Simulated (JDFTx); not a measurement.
**AlAs: single point with LDA**

AlAs:

```
As Al
1.0
     0.00000    2.83040    2.83040
     2.83040    0.00000    2.83040
     2.83040    2.83040    0.00000
As Al
1 1
Direct
  0.75000 0.75000 0.75000
  0.00000 0.00000 0.00000
```

```json
{"Program": "JDFTx 1.7.0 (patched build)", "Task": "single point", "Functional": "LDA", "Potentials or basis": "PseudoDojo-SR-LDA-0.4.1-standard with smoothed tails", "Cutoff": "1088 eV", "Density cutoff": "8708 eV", "k mesh": "8 × 8 × 8", "Occupations": "fermi-dirac, width 0.05 eV", "Spin": "no spin polarisation", "Local potential set to -Z/r beyond": "6 bohr", "Bands": "15", "Density cutoff over wavefunction cutoff": "8", "Max SCF steps": "100", "SCF threshold on the energy": "1e-09 Ha", "Solver of the electrons": "scf", "Further solve for the empty bands": "yes"}
```

- Pressure: -1.5 GPa
- Band gap on the k mesh: 1.35 eV, indirect (least direct gap 1.84 eV)
- Loewdin charges: As -0.27; Al +0.32 e

Levels at points of the mesh, in eV from the valence-band top:
```
           k point  band 6  band 7  band 8  band 9  band 10  band 11
(0.00, 0.00, 0.00)  -11.92    0.00    0.00    0.00     1.84     4.26
(0.00, 0.00, 0.50)  -10.51   -5.59   -0.82   -0.82     2.01     4.66
(0.00, 0.50, 0.50)   -9.97   -5.44   -2.17   -2.17     1.35     2.21
```

It took 94 s on 1 thread of Arm Neoverse V2, with other jobs on the host, peak memory 0.13 GiB.

Caveat: the empty levels aren't tightly converged. A k mesh can miss the band edges.
